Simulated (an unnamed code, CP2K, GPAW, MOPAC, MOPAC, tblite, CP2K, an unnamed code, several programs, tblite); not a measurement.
# NaHO from cheap methods to r2SCAN

Aim: run NaHO through methods of unlike cost and see what each gets, and at what price.

Method: no spin polarisation, static lattice; gaps from single points on the cell relaxed beforehand with r²SCAN+rVV10, in MOPAC, tblite, CP2K, the unnamed code (versions at each run).

4 further runs of the same task are left out: 1 that didn't finish, 3 set aside as unsound or not needed.

## 1. Starting point

Symmetry: Cmcm, No. 63, orthorhombic system. The conventional cell has a = 3.367 Å, b = 10.852 Å, c = 3.356 Å, α = 90.00°, β = 90.00°, γ = 90.00°. Around Na (site symmetry m2m) lie 5 O at 2.28 to 2.40 Å. H (site symmetry m2m) is surrounded by 1 O at 0.96 Å. O (site symmetry m2m) is surrounded by 1 H at 0.96 Å.

Coordinates:

```
Na H O
1.0
     1.68374   -5.42595    0.00000
     1.68374    5.42595    0.00000
     0.00000    0.00000    3.35578
Na H O
2 2 2
Direct
  0.34031 0.65969 0.25000
  0.65969 0.34031 0.75000
  0.04170 0.95830 0.25000
  0.95830 0.04170 0.75000
  0.86961 0.13039 0.75000
  0.13039 0.86961 0.25000
```

The structure type (database structure) is imposed and need not be the compound's stable one.

## 2. PM6 (semi-empirical, MOPAC 23.2.5)

The gap of PM6 and PM7 is a difference of Hartree-Fock-like orbital energies, with no screening; it often comes out too large, and it hangs on the parameters.

Contents of run.mop:

```
PM6 1SCF GRADIENTS AUX(PRECISION=6) THREADS=1
crystal as a cluster of 3x1x3 conventional cells

Na 1.683740 1 1.732900 1 0.838945 1
Na 1.683740 1 9.118994 1 2.516834 1
H 1.683740 1 4.973414 1 0.838945 1
H 1.683740 1 5.878479 1 2.516834 1
O 1.683740 1 6.840886 1 2.516834 1
O 1.683740 1 4.011007 1 0.838945 1
Na 1.683740 1 1.732900 1 4.194723 1
Na 1.683740 1 9.118994 1 5.872612 1
H 1.683740 1 4.973414 1 4.194723 1
H 1.683740 1 5.878479 1 5.872612 1
O 1.683740 1 6.840886 1 5.872612 1
O 1.683740 1 4.011007 1 4.194723 1
Na 1.683740 1 1.732900 1 7.550502 1
Na 1.683740 1 9.118994 1 9.228391 1
H 1.683740 1 4.973414 1 7.550502 1
H 1.683740 1 5.878479 1 9.228391 1
O 1.683740 1 6.840886 1 9.228391 1
O 1.683740 1 4.011007 1 7.550502 1
Na 3.367479 1 7.158847 1 0.838945 1
Na 3.367479 1 3.693047 1 2.516834 1
H 3.367479 1 10.399361 1 0.838945 1
H 3.367479 1 0.452532 1 2.516834 1
O 3.367479 1 1.414940 1 2.516834 1
O 3.367479 1 9.436954 1 0.838945 1
Na 3.367479 1 7.158847 1 4.194723 1
Na 3.367479 1 3.693047 1 5.872612 1
H 3.367479 1 10.399361 1 4.194723 1
H 3.367479 1 0.452532 1 5.872612 1
O 3.367479 1 1.414940 1 5.872612 1
O 3.367479 1 9.436954 1 4.194723 1
Na 3.367479 1 7.158847 1 7.550502 1
Na 3.367479 1 3.693047 1 9.228391 1
H 3.367479 1 10.399361 1 7.550502 1
H 3.367479 1 0.452532 1 9.228391 1
O 3.367479 1 1.414940 1 9.228391 1
O 3.367479 1 9.436954 1 7.550502 1
Na 5.051219 1 1.732900 1 0.838945 1
Na 5.051219 1 9.118994 1 2.516834 1
H 5.051219 1 4.973414 1 0.838945 1
H 5.051219 1 5.878479 1 2.516834 1
O 5.051219 1 6.840886 1 2.516834 1
O 5.051219 1 4.011007 1 0.838945 1
Na 5.051219 1 1.732900 1 4.194723 1
Na 5.051219 1 9.118994 1 5.872612 1
H 5.051219 1 4.973414 1 4.194723 1
H 5.051219 1 5.878479 1 5.872612 1
O 5.051219 1 6.840886 1 5.872612 1
O 5.051219 1 4.011007 1 4.194723 1
Na 5.051219 1 1.732900 1 7.550502 1
Na 5.051219 1 9.118994 1 9.228391 1
H 5.051219 1 4.973414 1 7.550502 1
H 5.051219 1 5.878479 1 9.228391 1
O 5.051219 1 6.840886 1 9.228391 1
O 5.051219 1 4.011007 1 7.550502 1
Na 6.734959 1 7.158847 1 0.838945 1
Na 6.734959 1 3.693047 1 2.516834 1
H 6.734959 1 10.399361 1 0.838945 1
H 6.734959 1 0.452532 1 2.516834 1
O 6.734959 1 1.414940 1 2.516834 1
O 6.734959 1 9.436954 1 0.838945 1
Na 6.734959 1 7.158847 1 4.194723 1
Na 6.734959 1 3.693047 1 5.872612 1
H 6.734959 1 10.399361 1 4.194723 1
H 6.734959 1 0.452532 1 5.872612 1
O 6.734959 1 1.414940 1 5.872612 1
O 6.734959 1 9.436954 1 4.194723 1
Na 6.734959 1 7.158847 1 7.550502 1
Na 6.734959 1 3.693047 1 9.228391 1
H 6.734959 1 10.399361 1 7.550502 1
H 6.734959 1 0.452532 1 9.228391 1
O 6.734959 1 1.414940 1 9.228391 1
O 6.734959 1 9.436954 1 7.550502 1
Na 8.418699 1 1.732900 1 0.838945 1
Na 8.418699 1 9.118994 1 2.516834 1
H 8.418699 1 4.973414 1 0.838945 1
H 8.418699 1 5.878479 1 2.516834 1
O 8.418699 1 6.840886 1 2.516834 1
O 8.418699 1 4.011007 1 0.838945 1
Na 8.418699 1 1.732900 1 4.194723 1
Na 8.418699 1 9.118994 1 5.872612 1
H 8.418699 1 4.973414 1 4.194723 1
H 8.418699 1 5.878479 1 5.872612 1
O 8.418699 1 6.840886 1 5.872612 1
O 8.418699 1 4.011007 1 4.194723 1
Na 8.418699 1 1.732900 1 7.550502 1
Na 8.418699 1 9.118994 1 9.228391 1
H 8.418699 1 4.973414 1 7.550502 1
H 8.418699 1 5.878479 1 9.228391 1
O 8.418699 1 6.840886 1 9.228391 1
O 8.418699 1 4.011007 1 7.550502 1
Na 0.000000 1 7.158847 1 0.838945 1
Na 0.000000 1 3.693047 1 2.516834 1
H 0.000000 1 10.399361 1 0.838945 1
H 0.000000 1 0.452532 1 2.516834 1
O 0.000000 1 1.414940 1 2.516834 1
O 0.000000 1 9.436954 1 0.838945 1
Na 0.000000 1 7.158847 1 4.194723 1
Na 0.000000 1 3.693047 1 5.872612 1
H 0.000000 1 10.399361 1 4.194723 1
H 0.000000 1 0.452532 1 5.872612 1
O 0.000000 1 1.414940 1 5.872612 1
O 0.000000 1 9.436954 1 4.194723 1
Na 0.000000 1 7.158847 1 7.550502 1
Na 0.000000 1 3.693047 1 9.228391 1
H 0.000000 1 10.399361 1 7.550502 1
H 0.000000 1 0.452532 1 9.228391 1
O 0.000000 1 1.414940 1 9.228391 1
O 0.000000 1 9.436954 1 7.550502 1
Tv 10.102438 1 0.000000 1 0.000000 1
Tv 0.000000 1 10.851894 1 0.000000 1
Tv 0.000000 1 0.000000 1 10.067335 1
```

Launch:

```console
> mopac run.mop
```

What it wrote, cut to the lines that bear on the results:

```text
[...]
           Empirical Formula: H36 O36 Na36  =   108 atoms
[...]
     SCF FIELD WAS ACHIEVED
[...]
                                                       MOPAC v23.2.5 Linux
          FINAL HEAT OF FORMATION =       -822.51104 KCAL/MOL =   -3441.38619 KJ/MOL
          H.o.F. per unit cell    =        -22.84753 KCAL, for 36 unit cells, unit cell = H1 O1 Na1
          GRADIENT NORM           =        797.66882          =       76.75572 PER ATOM
          IONIZATION POTENTIAL    =          3.215869 EV
          HOMO LUMO ENERGIES (EV) =         -3.216  8.771
          NO. OF FILLED LEVELS    =        144
          MOLECULAR WEIGHT        =       1439.8945         POINT GROUP:  C2
          VOLUME OF UNIT CELL     =       1103.688 CUBIC ANGSTROMS
          DENSITY                 =          2.166 GRAMS/CC
                              A   =         10.102 ANGSTROMS
                              B   =         10.852 ANGSTROMS
                              C   =         10.067 ANGSTROMS
[...]
                             CARTESIAN COORDINATES
   1   Na        1.683740000     1.732900000     0.838945000
   2   Na        1.683740000     9.118994000     2.516834000
   3    H        1.683740000     4.973414000     0.838945000
   4    H        1.683740000     5.878479000     2.516834000
   5    O        1.683740000     6.840886000     2.516834000
   6    O        1.683740000     4.011007000     0.838945000
   7   Na        1.683740000     1.732900000     4.194723000
   8   Na        1.683740000     9.118994000     5.872612000
   9    H        1.683740000     4.973414000     4.194723000
  10    H        1.683740000     5.878479000     5.872612000
  11    O        1.683740000     6.840886000     5.872612000
  12    O        1.683740000     4.011007000     4.194723000
  13   Na        1.683740000     1.732900000     7.550502000
[...]
 * JOB ENDED NORMALLY *
[...]
```

Run time: 2.9 s. Hardware: 1 thread of Arm Neoverse V1, shared host; peak memory 0.03 GiB.

Gap 11.99 eV. The 108 atoms of the cluster fold only a few k-points onto the zone centre, so gap and energy may not be converged in the cluster's size.

## 3. PM7 (semi-empirical, MOPAC 23.2.5)

Contents of run.mop:

```
PM7 1SCF GRADIENTS AUX(PRECISION=6) THREADS=1
crystal as a cluster of 3x1x3 conventional cells

Na 1.683740 1 1.732900 1 0.838945 1
Na 1.683740 1 9.118994 1 2.516834 1
H 1.683740 1 4.973414 1 0.838945 1
H 1.683740 1 5.878479 1 2.516834 1
O 1.683740 1 6.840886 1 2.516834 1
O 1.683740 1 4.011007 1 0.838945 1
Na 1.683740 1 1.732900 1 4.194723 1
Na 1.683740 1 9.118994 1 5.872612 1
H 1.683740 1 4.973414 1 4.194723 1
H 1.683740 1 5.878479 1 5.872612 1
O 1.683740 1 6.840886 1 5.872612 1
O 1.683740 1 4.011007 1 4.194723 1
Na 1.683740 1 1.732900 1 7.550502 1
Na 1.683740 1 9.118994 1 9.228391 1
H 1.683740 1 4.973414 1 7.550502 1
H 1.683740 1 5.878479 1 9.228391 1
O 1.683740 1 6.840886 1 9.228391 1
O 1.683740 1 4.011007 1 7.550502 1
Na 3.367479 1 7.158847 1 0.838945 1
Na 3.367479 1 3.693047 1 2.516834 1
H 3.367479 1 10.399361 1 0.838945 1
H 3.367479 1 0.452532 1 2.516834 1
O 3.367479 1 1.414940 1 2.516834 1
O 3.367479 1 9.436954 1 0.838945 1
Na 3.367479 1 7.158847 1 4.194723 1
Na 3.367479 1 3.693047 1 5.872612 1
H 3.367479 1 10.399361 1 4.194723 1
H 3.367479 1 0.452532 1 5.872612 1
O 3.367479 1 1.414940 1 5.872612 1
O 3.367479 1 9.436954 1 4.194723 1
Na 3.367479 1 7.158847 1 7.550502 1
Na 3.367479 1 3.693047 1 9.228391 1
H 3.367479 1 10.399361 1 7.550502 1
H 3.367479 1 0.452532 1 9.228391 1
O 3.367479 1 1.414940 1 9.228391 1
O 3.367479 1 9.436954 1 7.550502 1
Na 5.051219 1 1.732900 1 0.838945 1
Na 5.051219 1 9.118994 1 2.516834 1
H 5.051219 1 4.973414 1 0.838945 1
H 5.051219 1 5.878479 1 2.516834 1
O 5.051219 1 6.840886 1 2.516834 1
O 5.051219 1 4.011007 1 0.838945 1
Na 5.051219 1 1.732900 1 4.194723 1
Na 5.051219 1 9.118994 1 5.872612 1
H 5.051219 1 4.973414 1 4.194723 1
H 5.051219 1 5.878479 1 5.872612 1
O 5.051219 1 6.840886 1 5.872612 1
O 5.051219 1 4.011007 1 4.194723 1
Na 5.051219 1 1.732900 1 7.550502 1
Na 5.051219 1 9.118994 1 9.228391 1
H 5.051219 1 4.973414 1 7.550502 1
H 5.051219 1 5.878479 1 9.228391 1
O 5.051219 1 6.840886 1 9.228391 1
O 5.051219 1 4.011007 1 7.550502 1
Na 6.734959 1 7.158847 1 0.838945 1
Na 6.734959 1 3.693047 1 2.516834 1
H 6.734959 1 10.399361 1 0.838945 1
H 6.734959 1 0.452532 1 2.516834 1
O 6.734959 1 1.414940 1 2.516834 1
O 6.734959 1 9.436954 1 0.838945 1
Na 6.734959 1 7.158847 1 4.194723 1
Na 6.734959 1 3.693047 1 5.872612 1
H 6.734959 1 10.399361 1 4.194723 1
H 6.734959 1 0.452532 1 5.872612 1
O 6.734959 1 1.414940 1 5.872612 1
O 6.734959 1 9.436954 1 4.194723 1
Na 6.734959 1 7.158847 1 7.550502 1
Na 6.734959 1 3.693047 1 9.228391 1
H 6.734959 1 10.399361 1 7.550502 1
H 6.734959 1 0.452532 1 9.228391 1
O 6.734959 1 1.414940 1 9.228391 1
O 6.734959 1 9.436954 1 7.550502 1
Na 8.418699 1 1.732900 1 0.838945 1
Na 8.418699 1 9.118994 1 2.516834 1
H 8.418699 1 4.973414 1 0.838945 1
H 8.418699 1 5.878479 1 2.516834 1
O 8.418699 1 6.840886 1 2.516834 1
O 8.418699 1 4.011007 1 0.838945 1
Na 8.418699 1 1.732900 1 4.194723 1
Na 8.418699 1 9.118994 1 5.872612 1
H 8.418699 1 4.973414 1 4.194723 1
H 8.418699 1 5.878479 1 5.872612 1
O 8.418699 1 6.840886 1 5.872612 1
O 8.418699 1 4.011007 1 4.194723 1
Na 8.418699 1 1.732900 1 7.550502 1
Na 8.418699 1 9.118994 1 9.228391 1
H 8.418699 1 4.973414 1 7.550502 1
H 8.418699 1 5.878479 1 9.228391 1
O 8.418699 1 6.840886 1 9.228391 1
O 8.418699 1 4.011007 1 7.550502 1
Na 0.000000 1 7.158847 1 0.838945 1
Na 0.000000 1 3.693047 1 2.516834 1
H 0.000000 1 10.399361 1 0.838945 1
H 0.000000 1 0.452532 1 2.516834 1
O 0.000000 1 1.414940 1 2.516834 1
O 0.000000 1 9.436954 1 0.838945 1
Na 0.000000 1 7.158847 1 4.194723 1
Na 0.000000 1 3.693047 1 5.872612 1
H 0.000000 1 10.399361 1 4.194723 1
H 0.000000 1 0.452532 1 5.872612 1
O 0.000000 1 1.414940 1 5.872612 1
O 0.000000 1 9.436954 1 4.194723 1
Na 0.000000 1 7.158847 1 7.550502 1
Na 0.000000 1 3.693047 1 9.228391 1
H 0.000000 1 10.399361 1 7.550502 1
H 0.000000 1 0.452532 1 9.228391 1
O 0.000000 1 1.414940 1 9.228391 1
O 0.000000 1 9.436954 1 7.550502 1
Tv 10.102438 1 0.000000 1 0.000000 1
Tv 0.000000 1 10.851894 1 0.000000 1
Tv 0.000000 1 0.000000 1 10.067335 1
```

Launch:

```console
> mopac run.mop
```

What it wrote:

```text
be used
 *  1SCF       - DO 1 SCF AND THEN STOP
 *  THREADS=1  - MULTI-THREADING NOT USED
 *  T=         - A TIME OF 172800.0 SECONDS REQUESTED
 *  DUMP=N     - RESTART FILE WRITTEN EVERY 7200.0 SECONDS REQUESTED
 *  AUX        - OUTPUT AUXILIARY INFORMATION
 *  GRADIENTS  - ALL GRADIENTS TO BE PRINTED
 *******************************************************************************
PM7 1SCF GRADIENTS AUX(PRECISION=6) THREADS=1
 crystal as a cluster of 3x1x3 conventional cells

   ATOM   CHEMICAL          X               Y               Z
  NUMBER   SYMBOL      (ANGSTROMS)     (ANGSTROMS)     (ANGSTROMS)

     1      Na          1.68374000  *   1.73290000  *   0.83894500  *
     2      Na          1.68374000  *   9.11899400  *   2.51683400  *
     3       H          1.68374000  *   4.97341400  *   0.83894500  *
[... 107 lines of this table left out ...]
   111      Tv          0.00000000  *   0.00000000  *  10.06733500  *

                   THE SYSTEM IS A SOLID

                UNIT CELL TRANSLATION VECTORS

              X                Y              Z
    T1 =    10.1024380      0.0000000      0.0000000
    T2 =     0.0000000     10.8518940      0.0000000
    T3 =     0.0000000      0.0000000     10.0673350

          CARTESIAN COORDINATES

    NO.       ATOM           X           Y           Z

     1        Na          1.6837      1.7329      0.8389
     2        Na          1.6837      9.1190      2.5168
     3         H          1.6837      4.9734      0.8389
[... 104 lines of this table left out ...]
   108         O          0.0000      9.4370      7.5505

 General Reference for PM7:
 "Optimization of Parameters for Semiempirical Methods VI: More Modifications to the
 NDDO Approximations and Re-optimization of Parameters", J. J. P. Stewart, J. Mol. Mod., 1:32, 19 (2013)

           Empirical Formula: H36 O36 Na36  =   108 atoms

      RHF CALCULATION, NO. OF DOUBLY OCCUPIED LEVELS = 144

                   THE SYSTEM IS A SOLID

                UNIT CELL TRANSLATION VECTORS

              X                Y              Z
    T1 =    10.1024380      0.0000000      0.0000000
    T2 =     0.0000000     10.8518940      0.0000000
    T3 =     0.0000000      0.0000000     10.0673350

 -------------------------------------------------------------------------------
 PM7 1SCF GRADIENTS AUX(PRECISION=6) THREADS=1
 crystal as a cluster of 3x1x3 conventional cells

     1SCF WAS SPECIFIED, SO BFGS WAS NOT USED
     SCF FIELD WAS ACHIEVED

                              PM7 CALCULATION
                                                       MOPAC v23.2.5 Linux

          FINAL HEAT OF FORMATION =      -2916.12234 KCAL/MOL =  -12201.05585 KJ/MOL
          H.o.F. per unit cell    =        -81.00340 KCAL, for 36 unit cells, unit cell = H1 O1 Na1

          GRADIENT NORM           =        494.25490          =       47.55970 PER ATOM
          IONIZATION POTENTIAL    =         12.035948 EV
          HOMO LUMO ENERGIES (EV) =        -12.036  1.558
          NO. OF FILLED LEVELS    =        144
          MOLECULAR WEIGHT        =       1439.8945         POINT GROUP:  C2

          VOLUME OF UNIT CELL     =       1103.688 CUBIC ANGSTROMS

          DENSITY                 =          2.166 GRAMS/CC
                              A   =         10.102 ANGSTROMS
                              B   =         10.852 ANGSTROMS
                              C   =         10.067 ANGSTROMS
                            ALPHA =         90.000 DEGREES
                            BETA  =         90.000 DEGREES
                            GAMMA =         90.000 DEGREES

[... 24 lines left out ...]
       FINAL  POINT  AND  DERIVATIVES
[... 154 lines left out ...]
              NET ATOMIC CHARGES AND DIPOLE CONTRIBUTIONS

  ATOM NO.   TYPE          CHARGE      No. of ELECS.   s-Pop       p-Pop
    1         Na           0.723245        0.2768     0.02669     0.25006
    2         Na           0.723245        0.2768     0.02669     0.25006
    3          H           0.343477        0.6565     0.65652
[... 104 lines of this table left out ...]
  108          O          -1.066723        7.0667     1.82053     5.24619

          ATOMIC ORBITAL ELECTRON POPULATIONS

     Atom    s        px        py        pz
    1 Na   0.02669   0.09577   0.06079   0.09350
    2 Na   0.02669   0.09577   0.06079   0.09350
    3  H   0.65652
    4  H   0.65652
    5  O   1.82053   1.91596   1.41500   1.91523
    6  O   1.82053   1.91596   1.41500   1.91523
    7 Na   0.02669   0.09577   0.06079   0.09350
    8 Na   0.02669   0.09577   0.06079   0.09350
    9  H   0.65652
   10  H   0.65652
   11  O   1.82054   1.91596   1.41500   1.91523
   12  O   1.82053   1.91596   1.41500   1.91523
   13 Na   0.02669   0.09577   0.06079   0.09350
   14 Na   0.02669   0.09577   0.06079   0.09350
   15  H   0.65652
   16  H   0.65652
   17  O   1.82053   1.91596   1.41500   1.91523
   18  O   1.82054   1.91596   1.41500   1.91523
   19 Na   0.02669   0.09577   0.06079   0.09350
   20 Na   0.02669   0.09577   0.06079   0.09350
   21  H   0.65652
   22  H   0.65652
   23  O   1.82053   1.91596   1.41500   1.91523
   24  O   1.82053   1.91596   1.41500   1.91523
   25 Na   0.02669   0.09577   0.06079   0.09350
   26 Na   0.02669   0.09577   0.06079   0.09350
   27  H   0.65652
   28  H   0.65652
   29  O   1.82054   1.91596   1.41500   1.91523
   30  O   1.82053   1.91596   1.41500   1.91523
   31 Na   0.02669   0.09577   0.06079   0.09350
   32 Na   0.02669   0.09577   0.06079   0.09350
   33  H   0.65652
   34  H   0.65652
   35  O   1.82053   1.91596   1.41500   1.91523
   36  O   1.82054   1.91596   1.41500   1.91523
   37 Na   0.02669   0.09577   0.06079   0.09350
   38 Na   0.02669   0.09577   0.06079   0.09350
   39  H   0.65652
   40  H   0.65652
   41  O   1.82053   1.91596   1.41500   1.91523
   42  O   1.82053   1.91596   1.41500   1.91523
   43 Na   0.02669   0.09577   0.06079   0.09350
   44 Na   0.02669   0.09577   0.06079   0.09350
   45  H   0.65652
   46  H   0.65652
   47  O   1.82054   1.91596   1.41500   1.91523
   48  O   1.82053   1.91596   1.41500   1.91523
   49 Na   0.02669   0.09577   0.06079   0.09350
   50 Na   0.02669   0.09577   0.06079   0.09350
   51  H   0.65652
   52  H   0.65652
   53  O   1.82053   1.91596   1.41500   1.91523
   54  O   1.82053   1.91596   1.41500   1.91523
   55 Na   0.02669   0.09577   0.06079   0.09350
   56 Na   0.02669   0.09577   0.06079   0.09350
   57  H   0.65652
   58  H   0.65652
   59  O   1.82053   1.91596   1.41500   1.91523
   60  O   1.82053   1.91596   1.41500   1.91523
   61 Na   0.02669   0.09577   0.06079   0.09350
   62 Na   0.02669   0.09577   0.06079   0.09350
   63  H   0.65652
   64  H   0.65652
   65  O   1.82054   1.91596   1.41500   1.91523
   66  O   1.82053   1.91596   1.41500   1.91523
   67 Na   0.02669   0.09577   0.06079   0.09350
   68 Na   0.02669   0.09577   0.06079   0.09350
   69  H   0.65652
   70  H   0.65652
   71  O   1.82053   1.91596   1.41500   1.91523
   72  O   1.82054   1.91596   1.41500   1.91523
   73 Na   0.02669   0.09577   0.06079   0.09350
   74 Na   0.02669   0.09577   0.06079   0.09350
   75  H   0.65652
   76  H   0.65652
   77  O   1.82053   1.91596   1.41500   1.91523
   78  O   1.82053   1.91596   1.41500   1.91523
   79 Na   0.02669   0.09577   0.06079   0.09350
   80 Na   0.02669   0.09577   0.06079   0.09350
   81  H   0.65652
   82  H   0.65652
   83  O   1.82054   1.91596   1.41500   1.91523
   84  O   1.82053   1.91596   1.41500   1.91523
   85 Na   0.02669   0.09577   0.06079   0.09350
   86 Na   0.02669   0.09577   0.06079   0.09350
   87  H   0.65652
   88  H   0.65652
   89  O   1.82053   1.91596   1.41500   1.91523
   90  O   1.82053   1.91596   1.41500   1.91523
   91 Na   0.02669   0.09577   0.06079   0.09350
   92 Na   0.02669   0.09577   0.06079   0.09350
   93  H   0.65652
   94  H   0.65652
   95  O   1.82053   1.91596   1.41500   1.91523
   96  O   1.82053   1.91596   1.41500   1.91523
   97 Na   0.02669   0.09577   0.06079   0.09350
   98 Na   0.02669   0.09577   0.06079   0.09350
   99  H   0.65652
  100  H   0.65652
  101  O   1.82054   1.91596   1.41500   1.91523
  102  O   1.82053   1.91596   1.41500   1.91523
  103 Na   0.02669   0.09577   0.06079   0.09350
  104 Na   0.02669   0.09577   0.06079   0.09350
  105  H   0.65652
  106  H   0.65652
  107  O   1.82053   1.91596   1.41500   1.91523
  108  O   1.82053   1.91596   1.41500   1.91523

 **********************
 *                    *
 * JOB ENDED NORMALLY *
 *                    *
 **********************

 TOTAL JOB TIME:             3.00 SECONDS

 == MOPAC DONE ==
```

Run time: 3.2 s. Hardware: 1 thread of Arm Neoverse V1, shared host; peak memory 0.03 GiB.

Gap 13.59 eV. The 108 atoms of the cluster fold only a few k-points onto the zone centre, so gap and energy may not be converged in the cluster's size.

Further single points at scaled volumes (the reference cell, shape and fractional coordinates held; logs not shown):

```csv
volume (Å³/atom),"energy (meV/atom, from the lowest)"
8.99,232.0
9.61,111.5
10.22,42.2
10.83,8.9
11.45,0.0
```

A third-order Birch-Murnaghan fit gives V₀ = 11.41 Å³ an atom and B₀ = 84 GPa, with shape and fractional coordinates held. Such scaling stretches the stiff bonds within layers or molecular units too, so it hides the weak binding between them and B₀ can lie far above the relaxed modulus.

[end of part 1 of 3]
